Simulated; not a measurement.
# TePt (R-3m): reference runs, part 2 of 2

Earlier steps stand in the parts before.

**3. Single point, PBE (atoms moved at random, drawn with an rms of 0.05 Å)**

Contents of input.yaml:

```yaml
crystal:
  lattice:
    - [1.9815661262, 1.1440577364, 6.6610334788]
    - [-1.9815661262, 1.1440577364, 6.6610334788]
    - [0.0, -2.2881154728, 6.6610334788]
  atoms:
    - { symbol: Pt, position: [0.126341, 0.136985, 0.121941] }
    - { symbol: Pt, position: [0.859459, 0.8866, 0.868381] }
    - { symbol: Te, position: [0.405615, 0.398825, 0.40234] }
    - { symbol: Te, position: [0.594208, 0.595958, 0.599993] }
kpoints:
  mp_grid: { grid: [8, 8, 8] }
scf:
  occupations: { method: fermi_dirac, width: 0.05 }
hamiltonian:
  xc: pbe
  pseudopotentials: { kind: all_electron, lapw: { basis_error: 0.001 } }
output:
  forces: true
  stress: true
  eigenvalues: true
  populations: true
```

Potentials or basis: all-electron LAPW, scalar-relativistic.

Started as:

```bash
$ dft run input.yaml --threads 2 --pin off --max-ram 6144MiB --backend cpu --events-out ev --progress --plain --runs-dir out
```

What it wrote:

```text
Warning: RAYON_NUM_THREADS=2 ignored (pool sized by the plan → 2); use --threads N
Pt: projections on atomic orbitals take those of the free atom 1s2 2s2 2p6 3s2 3p6 3d10 4s2 4p6 4d10 4f14 5s2 5p6 5d9 6s1, of charge +0.00 (hamiltonian.pseudopotentials.projection_atoms)
Te: projections on atomic orbitals take those of the free atom 1s2 2s2 2p6 3s2 3p6 3d10 4s2 4p6 4d10 5s2 5p4, of charge +0.00 (hamiltonian.pseudopotentials.projection_atoms)
LAPW: plane waves up to 9.342 Å⁻¹, error target 1.0e-3 eV per atom; small_component_spin mean_spin; Te in spheres of 1.251 Å, 24 of its electrons in bands, Dirac shells []; Pt in spheres of 1.271 Å, 42 of its electrons in bands, Dirac shells [] (how accurate: hamiltonian.pseudopotentials.lapw.basis_error, Limitations)
Engine: dft, aarch64-unknown-linux-gnu
Pseudopotentials: kind: all_electron
Pseudopotential: Pt, LAPW, valence charge 42, lapw/all_electron/scalar/gaussian/Pt, Koelling and Harmon's equation, gaussian nucleus
Pseudopotential: Te, LAPW, valence charge 24, lapw/all_electron/scalar/gaussian/Te, Koelling and Harmon's equation, gaussian nucleus
Functional definition: PBE
  parameter kappa = 0.804
  parameter beta = 0.06672455060314922
  exchange = pbe_x(kappa = kappa, mu = beta*pi^2/3)
  correlation = pbe_c(beta = beta)
Crystal: 4 atoms, lattice volume = 90.604 Å³
Basis set: ecut = 332.51650693091733 eV, 1249 PW (Γ), FFT grids on a1−a3, a2−a3, a3, exchange–correlation at level 2
Bands: 80, of which v1, the nominal top of the filled ones, is band 66 counted from 1 (65 counted from 0)
Symmetry: 1 space group operations
Space group: P1 (ITA 1), of the structure as read, at distance tolerance 4.5e-5 Å
k-points: 260 of 512 (time reversal used)
Non-local potential: Pt, projectors of the file, none
Non-local potential: Te, projectors of the file, none
Initial density: superposition of atomic densities (chi_scale 0.1, normalization cell, long waves kept (reshape's long-wave potential 0.12 eV rms))
Initial wavefunctions: plane waves of lowest kinetic energy (no species holds an atomic orbital)
Functional: x = pbe(κ = 0.804, μ = 0.2195149727645171), c = pbe(β = 0.06672455060314922)
iter 1 solved again at ethr=3.80e-4 eV; its pass at ethr=1.00e-1 eV (dr2=5.01e-1 eV) is discarded
SCF iter   1: F=—  HF=-1371685.145571 eV  |F-HF|=—  |Δ(HF+E_count)|=         —  Δρ=2.82e-2  dr2=5.03e-1  ethr=3.80e-4  ⟨swp⟩=2.8  Hψ=131488  notcnv=0
preconditioner: auto → LDOS  [metal: Δε(μ)=0.009 eV  Ē_g=11.866 eV  σ=0.050 eV  W_gap=0.04  n_scr=36 (ndim 8)  ℏωp=22.1 eV  f_vac=0.119  D(μ)=2.12/eV (n_scr^D=16)  β→1.0]
SCF iter   2: F=—  HF=-1371684.851866 eV  |F-HF|=—  |Δ(HF+E_count)|=   2.94e-1  Δρ=8.60e-3  dr2=1.20e-1  ethr=3.80e-4  ⟨swp⟩=3.0  Hψ=65924  notcnv=0
iter 3 solved again at ethr=6.92e-6 eV; its pass at ethr=9.11e-5 eV (dr2=9.13e-3 eV) is discarded
SCF iter   3: F=—  HF=-1371684.631640 eV  |F-HF|=—  |Δ(HF+E_count)|=   2.20e-1  Δρ=3.43e-3  dr2=9.11e-3  ethr=6.92e-6  ⟨swp⟩=2.0  Hψ=106840  notcnv=0
SCF iter   4: F=—  HF=-1371684.609006 eV  |F-HF|=—  |Δ(HF+E_count)|=         —  Δρ=1.16e-3  dr2=6.84e-4  ethr=6.90e-6  ⟨swp⟩=2.0  Hψ=58345  notcnv=0
the basis was enlarged: its passes take 888.5 KiB over the memory plan, 2 of 2 planned eigensolver slots
SCF iter   5: F=—  HF=-1371684.608708 eV  |F-HF|=—  |Δ(HF+E_count)|=   2.98e-4  Δρ=2.96e-4  dr2=4.58e-5  ethr=5.18e-7  ⟨swp⟩=2.0  Hψ=58346  notcnv=0
SCF iter   6: F=—  HF=-1371684.608763 eV  |F-HF|=—  |Δ(HF+E_count)|=   5.54e-5  Δρ=7.05e-5  dr2=3.92e-6  ethr=3.47e-8  ⟨swp⟩=3.0  Hψ=61517  notcnv=0
SCF iter   7: F=—  HF=-1371684.608763 eV  |F-HF|=—  |Δ(HF+E_count)|=   2.93e-7  Δρ=1.75e-5  dr2=1.91e-7  ethr=2.97e-9  ⟨swp⟩=3.0  Hψ=61147  notcnv=0
SCF iter   8: F=-1371684.608763 eV  HF=-1371684.608763 eV  |F-HF|=3.03e-9  |Δ(HF+E_count)|=   2.21e-7  Δρ=5.09e-6  dr2=2.01e-8  ethr=1.45e-10  ⟨swp⟩=3.0  Hψ=61702  notcnv=0
SCF 1 converged in 8 iterations: F = -1371684.608763 eV  dr2 = 2.01e-8
SCF converged after 8 iterations
Free energy (F): -1371684.608763 eV
Harris-Foulkes:  -1371684.608763 eV  (|F-HF|=3.03e-9)
Internal energy: -1371684.592262 eV  (E = F + TS)
E sigma→0 (E₀):  -1371684.600512 eV
Entropy (-TS):   -0.016501 eV (-4.125 meV/atom)
Fermi energy:    17.957778 eV
--- Per-component energies (eV) ---
  E_band       = -9451.955450
  E_kinetic    = 1528298.125608
  E_xc         = -28973.176924
  E_electrostatic = -2871009.540946  (all electrons and nuclei)
  E_smearing   = -0.016501  (= −TS)
  E_closure    = 0.000000  (closes the sum)
  E_atoms      = -1371664.907237  (free atoms, spherical and without spin; not in F)
  Σ components = -1371684.608763   (vs F -1371684.608763, Δ=0.00e0)
  Basis errors (estimates in eV, not in F): energy 4.3e-4 per atom: plane waves 3.8e-4 (2.2e-4 summed), levels above the bands 3.7e-105, relativity 6.2e-8, radial functions 4.4e-5, core shells 1.5e-6; eigenvalues (radial functions only) 7.7e-7; not estimated: angular momenta, meshes, grids; target (lapw.basis_error) 1.0e-3; muffin-tin radii Te 1.251 Å, Pt 1.271 Å
--- Forces (eV/Å), atoms counted from 1 ---
  atom   1  Pt     0.12386411    -0.23964742     0.52443525
  atom   2  Pt     0.61721816    -0.15624835    -0.66425571
  atom   3  Te    -0.28474244     0.17583542    -0.62383669
  atom   4  Te    -0.45635068     0.22006701     0.76366581
  max |Σ_I F_I| component: 1.09e-5 eV/Å
--- Stress (GPa, compression-positive) ---
        6.652977      -0.063608       0.057702
       -0.063608       6.350610       0.235216
        0.057702       0.235216       4.879374
  P = ⅓ Tr σ = 5.9610 GPa (59.610 kbar)
--- Band table (eV; the first three rows and the last of 260) ---
  k-point 0: bands = ["-285.3574", "-285.3501", "-285.3413", "-285.3350", "-285.2786", "-285.2773", "-285.2628", "-285.2617", "-285.2552", "-285.2408", "-142.0613", "-142.0502", "-92.1108", "-92.1067", "-92.1013", "-92.0945", "-92.0901", "-92.0775", "-80.5315", "-80.5056", "-49.0920", "-49.0750", "-49.0679", "-49.0666", "-49.0608", "-49.0527", "-49.0490", "-49.0455", "-49.0131", "-49.0089", "-48.9992", "-48.9934", "-48.9695", "-48.9540", "-34.8846", "-34.8757", "-34.7618", "-34.7544", "-34.7005", "-34.6038", "-19.4569", "-19.4541", "-19.4433", "-19.4424", "-19.4294", "-19.4284", "-19.4212", "-19.4174", "-19.4156", "-19.4075", "4.5597", "6.0721", "11.1646", "12.3785", "12.3862", "13.0122", "13.0311", "13.5051", "14.7837", "14.8597", "15.7580", "15.8272", "16.1054", "18.7216", "18.7371", "18.8423", "19.3596", "20.8549", "20.8700", "22.5514", "23.8829", "24.2590", "24.3551", "25.8548", "26.0309", "26.1058", "26.8032", "28.6387", "28.6908", "29.0265"]
  k-point 1: bands = ["-285.3574", "-285.3501", "-285.3413", "-285.3350", "-285.2786", "-285.2773", "-285.2628", "-285.2617", "-285.2552", "-285.2408", "-142.0613", "-142.0502", "-92.1108", "-92.1067", "-92.1013", "-92.0945", "-92.0901", "-92.0775", "-80.5310", "-80.5060", "-49.0920", "-49.0750", "-49.0679", "-49.0666", "-49.0608", "-49.0527", "-49.0490", "-49.0455", "-49.0131", "-49.0089", "-48.9992", "-48.9934", "-48.9695", "-48.9540", "-34.8880", "-34.8738", "-34.7765", "-34.7500", "-34.6893", "-34.6045", "-19.4568", "-19.4539", "-19.4435", "-19.4419", "-19.4296", "-19.4283", "-19.4211", "-19.4172", "-19.4155", "-19.4071", "4.7201", "6.1306", "11.3202", "12.4075", "12.4604", "12.7997", "13.2176", "13.5785", "14.4563", "14.6032", "15.7781", "15.8335", "16.1937", "17.4296", "18.6208", "19.1241", "19.7060", "20.2272", "20.4300", "23.2043", "23.5756", "24.1865", "24.7516", "25.0970", "26.1827", "26.5786", "27.9180", "28.1685", "28.7207", "29.4532"]
  k-point 2: bands = ["-285.3574", "-285.3501", "-285.3413", "-285.3350", "-285.2786", "-285.2773", "-285.2628", "-285.2617", "-285.2552", "-285.2408", "-142.0613", "-142.0502", "-92.1108", "-92.1067", "-92.1013", "-92.0945", "-92.0901", "-92.0775", "-80.5299", "-80.5071", "-49.0920", "-49.0750", "-49.0679", "-49.0666", "-49.0608", "-49.0527", "-49.0490", "-49.0455", "-49.0131", "-49.0089", "-48.9992", "-48.9934", "-48.9695", "-48.9540", "-34.8941", "-34.8704", "-34.7993", "-34.7457", "-34.6686", "-34.6069", "-19.4569", "-19.4534", "-19.4440", "-19.4409", "-19.4300", "-19.4281", "-19.4208", "-19.4169", "-19.4153", "-19.4064", "5.1493", "6.2914", "11.5731", "12.0155", "12.5562", "12.9722", "13.6117", "13.7412", "14.1768", "14.4102", "15.5784", "15.7059", "16.0088", "16.3713", "17.3857", "18.2799", "19.1961", "19.6572", "21.1727", "22.3658", "23.3414", "24.7228", "25.6181", "25.9780", "26.0997", "27.4888", "28.0842", "28.6876", "29.3200", "29.9531"]
  k-point 259: bands = ["-285.3574", "-285.3501", "-285.3413", "-285.3350", "-285.2786", "-285.2773", "-285.2628", "-285.2617", "-285.2552", "-285.2408", "-142.0613", "-142.0502", "-92.1108", "-92.1067", "-92.1013", "-92.0945", "-92.0901", "-92.0775", "-80.5315", "-80.5056", "-49.0920", "-49.0750", "-49.0679", "-49.0665", "-49.0608", "-49.0527", "-49.0490", "-49.0455", "-49.0131", "-49.0089", "-48.9992", "-48.9934", "-48.9695", "-48.9540", "-34.8846", "-34.8757", "-34.7618", "-34.7544", "-34.7005", "-34.6038", "-19.4569", "-19.4541", "-19.4433", "-19.4424", "-19.4295", "-19.4285", "-19.4213", "-19.4173", "-19.4155", "-19.4074", "5.1493", "5.2142", "12.3543", "12.4117", "12.4559", "12.9536", "12.9667", "13.1328", "14.8033", "14.8868", "15.7787", "15.8389", "16.1512", "16.4213", "19.2341", "19.2794", "19.9716", "19.9944", "21.5189", "22.5158", "22.7164", "24.7152", "24.7796", "26.1524", "26.2666", "27.1584", "27.9930", "28.2692", "28.2811", "29.3944"]
--- Löwdin populations: 4 sites ---
  site symbol       q [e]
     0     Pt     77.8778
     1     Pt     77.8778
     2     Te     51.9122
     3     Te     51.9072
  spilling = 0.001635 (of n_electrons = 260.000000)
```

It took 10 min on 2 threads of Arm Neoverse V2, shared host; peak memory 3 GiB.

What came out:

```yaml
Free_energy: -1371684.6088 eV
Pressure: 6.0 GPa
Largest_force: 0.920 eV/Å
Band_gap_on_the_k_mesh: none (metal or under the smearing width)
```

Forces on the atoms (eV/Å):
```
Pt   0.124 -0.240  0.524
Pt   0.617 -0.156 -0.664
Te  -0.285  0.176 -0.624
Te  -0.456  0.220  0.764
```

Stress tensor (GPa, compression positive):
```
 6.65 -0.06  0.06
-0.06  6.35  0.24
 0.06  0.24  4.88
```
